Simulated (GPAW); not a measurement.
## ZrRu in GPAW: convergence with smearing width (eV)

Input of the first run (smearing width (eV) 0.5); the others differ in this setting and in those tied to it:

File run.py:

```python
from ase import Atoms
from ase.dft.bandgap import bandgap
from ase.io import write
from ase.units import GPa
from gpaw import GPAW, PW

atoms = Atoms(['Ru', 'Zr'],
              cell=[[3.253, 0.0, 0.0],
                    [0.0, 3.253, 0.0],
                    [0.0, 0.0, 3.253]],
              scaled_positions=[[0.0, 0.0, 0.0],
                                [0.5, 0.5, 0.5]],
              pbc=True)

calc = GPAW(mode=PW(600),
            xc='LDA',
            kpts={'size': (8, 8, 8), 'gamma': True},
            occupations={'name': 'marzari-vanderbilt', 'width': 0.5},
            nbands=27,
            convergence={'density': 1e-05, 'energy': 1e-05},
            maxiter=100,
            txt='gpaw.txt')
atoms.calc = calc
energy = atoms.get_potential_energy()
forces = atoms.get_forces()
stress = atoms.get_stress()
calc.write('gs.gpw')
write('result.traj', atoms)
print(f'Energy: {energy:.6f} eV')
print('Forces (eV/A):')
print(forces.round(4))
print('Stress (GPa):', (stress / GPa).round(3))
print('Fermi level:', round(calc.get_fermi_level(), 4), 'eV')
print(f'Gap: {bandgap(calc)[0]:.4f} eV, direct: {bandgap(calc, direct=True)[0]:.4f} eV')
```

Potentials or basis: the program's PAW data sets (release 1.2.1) made for this functional, pw.

Run with:

```bash
$ OMP_NUM_THREADS=1 python run.py
```

Hardware: 1 thread of Intel(R) Xeon(R) Platinum 8488C (Sapphire Rapids) (shared host).

```tsv
smearing width (eV)	energy less the tightest run, at zero smearing (meV/atom)	pressure (GPa)	SCF cycles	CPU time (s)	peak memory (GiB)
0.5	-3.56	-8.77	10	13	0.17
0.3	-3.33	-8.92	10	13	0.17
0.2	-1.94	-9.01	10	13	0.17
0.15	-1.25	-9.03	10	13	0.16
0.1	-0.63	-9.03	10	13	0.17
0.05	-0.19	-9.04	10	14	0.16
0.025	-0.05	-9.06	12	15	0.16
0.01	0.00	-9.08	12	15	0.17
```

Against the tightest run, the energy stays within 1 meV/atom from 0.1 on; the pressure stays within 0.1 GPa from 0.2 on. Narrower smearing needs a denser k mesh, so at a fixed mesh the narrowest width isn't the most accurate. The tightest run that finished is the yardstick and may itself not be fully converged.

Caveat, for the tightest run too: this smearing can pin the Fermi level at a band edge.
